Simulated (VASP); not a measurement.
Wanted: the native input for a VASP 6.6.1 run.

* Task: band structure
* Functional: TB-mBJ
* Potentials or basis: VASP PAW PBE potentials, release 64 (Hf_pv, S)
* Cutoff: 520 eV
* k mesh: 8 × 8 × 6
* Occupations: gaussian, width 0.02 eV
* Spin: no spin polarisation
* Ladder: gaps
* Further INCAR settings: ALGO = Normal; EDIFF = 1e-07; NBANDS = 18

HfS2:

```
CELL_PARAMETERS angstrom
3.63966 0.00000 0.00000
-1.81983 3.15204 0.00000
0.00000 0.00000 6.05556
ATOMIC_POSITIONS crystal
Hf 0.00000 0.00000 0.00000
S 0.33333 0.66667 0.23605
S 0.66667 0.33333 0.76395
```

The cell is a database's computed one.

One way to write it, as run:

POSCAR

```
HfS2
1.0
    3.6396641800      0.0000000000      0.0000000000
   -1.8198320900      3.1520416411      0.0000000000
    0.0000000000      0.0000000000      6.0555624700
Hf S
1 2
Direct
    0.0000000000      0.0000000000      0.0000000000
    0.3333333333      0.6666666667      0.2360479500
    0.6666666667      0.3333333333      0.7639520500
```

INCAR.step1

```
PREC     = Accurate       # precision mode
ENCUT    = 520            # plane-wave cutoff, eV
EDIFF    = 1E-5           # SCF threshold, eV
ISMEAR   = 0              # smearing method
SIGMA    = 0.02           # smearing width, eV
LREAL    = F              # projectors in reciprocal space
LASPH    = T              # aspherical terms in the spheres
NELM     = 100            # most SCF steps
ALGO     = Normal         # electronic algorithm
ISIF     = 2              # what is computed and relaxed
LWAVE    = T              # write WAVECAR
LCHARG   = F              # write CHGCAR
LMAXMIX  = 4              # l up to which the mixer works
NBANDS   = 18             # bands
GGA      = PE             # functional
```

INCAR.step2

```
PREC     = Accurate       # precision mode
ENCUT    = 520            # plane-wave cutoff, eV
EDIFF    = 1E-7           # SCF threshold, eV
ISMEAR   = 0              # smearing method
SIGMA    = 0.02           # smearing width, eV
LREAL    = F              # projectors in reciprocal space
LASPH    = T              # aspherical terms in the spheres
NELM     = 100            # most SCF steps
ALGO     = Normal         # electronic algorithm
ISIF     = 2              # what is computed and relaxed
LWAVE    = F              # write WAVECAR
LCHARG   = F              # write CHGCAR
LMAXMIX  = 4              # l up to which the mixer works
METAGGA  = MBJ            # meta-GGA
NBANDS   = 18             # bands
ISTART   = 1
```

KPOINTS

```
regular mesh
0
Gamma
  8 8 6
```

KPOINTS_OPT

```
path GMKGALHA,LM,KH
20
line-mode
reciprocal
 0.0000000000  0.0000000000  0.0000000000  G
 0.5000000000  0.0000000000  0.0000000000  M

 0.5000000000  0.0000000000  0.0000000000  M
 0.3333333333  0.3333333333  0.0000000000  K

 0.3333333333  0.3333333333  0.0000000000  K
 0.0000000000  0.0000000000  0.0000000000  G

 0.0000000000  0.0000000000  0.0000000000  G
 0.0000000000  0.0000000000  0.5000000000  A

 0.0000000000  0.0000000000  0.5000000000  A
 0.5000000000  0.0000000000  0.5000000000  L

 0.5000000000  0.0000000000  0.5000000000  L
 0.3333333333  0.3333333333  0.5000000000  H

 0.3333333333  0.3333333333  0.5000000000  H
 0.0000000000  0.0000000000  0.5000000000  A

 0.5000000000  0.0000000000  0.5000000000  L
 0.5000000000  0.0000000000  0.0000000000  M

 0.3333333333  0.3333333333  0.0000000000  K
 0.3333333333  0.3333333333  0.5000000000  H
```

Potentials or basis: VASP PAW PBE potentials, release 64 (Hf_pv, S).

Run with:

```console
$ cat potpaw_PBE.64/Hf_pv/POTCAR potpaw_PBE.64/S/POTCAR > POTCAR
$ cp INCAR.step1 INCAR
$ mpirun -np 1 vasp_std > vasp.out
$ cp INCAR.step2 INCAR
$ mpirun -np 1 vasp_std > vasp.out
```

It gave:

The band gap on the k mesh is 2.01 eV, indirect (least direct gap 2.72 eV) and the band gap along the path is 2.01 eV, indirect (least direct gap 2.76 eV).

Caveat: spin-orbit coupling is left out, which moves the levels of the heavy elements.

Run time: 5.2 min on 1 thread of Intel(R) Xeon(R) 6975P-C (Granite Rapids), on a shared host, peak memory 0.24 GiB.
